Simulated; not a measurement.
## In-113 nuclear quadrupole resonance in InRhO3

Cell: a computed structure from the Materials Project (it need not be an observed phase), taken as it stands.

Space group Pnma (No. 62); a = 5.4988, b = 7.8663, c = 5.3407 Å.

```csv
site,Wyckoff,site symmetry,x,y,z
In,4c,.m.,0.5623,0.2500,0.5249
Rh,4b,-1,0.5000,0.0000,0.0000
O9,4c,.m.,0.9301,0.2500,0.3638
O13,8d,1,0.8002,0.0783,0.8030
```

One atom of each set is listed.

Method: Kohn–Sham DFT, r2SCAN, plane waves and PAW, scalar-relativistic, 500 eV cutoff, Γ-centred 4×3×4 k-points, Fermi–Dirac smearing 0.02 eV.

In-113: I = 9/2, Q = 761.0 mb (year-2017 value). Static lattice, zero field.

Q: The simulated lines lie at 14.0, 18.9, 19.8, 27.8 MHz. What are |C_Q|, η and |V_zz| at In?

A: For I = 9/2 and η = 0 the lines are |C_Q|/24 times 1, 2, 3 and 4; η shifts the lowest up most. Here |C_Q| = 172 MHz, η = 0.63 and |V_zz| = 9.37 × 10²¹ V/m². The calculation gives V_zz negative; the lines don't show the sign. The site has 6 O at 2.18–2.40 Å.

At this cell the r2SCAN pressure is -9 GPa, so with r2SCAN the cell would shrink if it were relaxed. The entry's cell may itself be off. Without spin–orbit coupling (the program notes it for In) the gradients can shift by some per cent, and by up to a factor of two, as the program warns.

The run behind this (20 atoms in its input) took 96 s on one thread of Arm Neoverse V2. Launch command: `dft run input.yaml --threads 1 --pin off --max-ram 2560MiB --backend cpu --events-out ev --progress --plain --runs-dir out`. The host was shared, and the program was a development build.
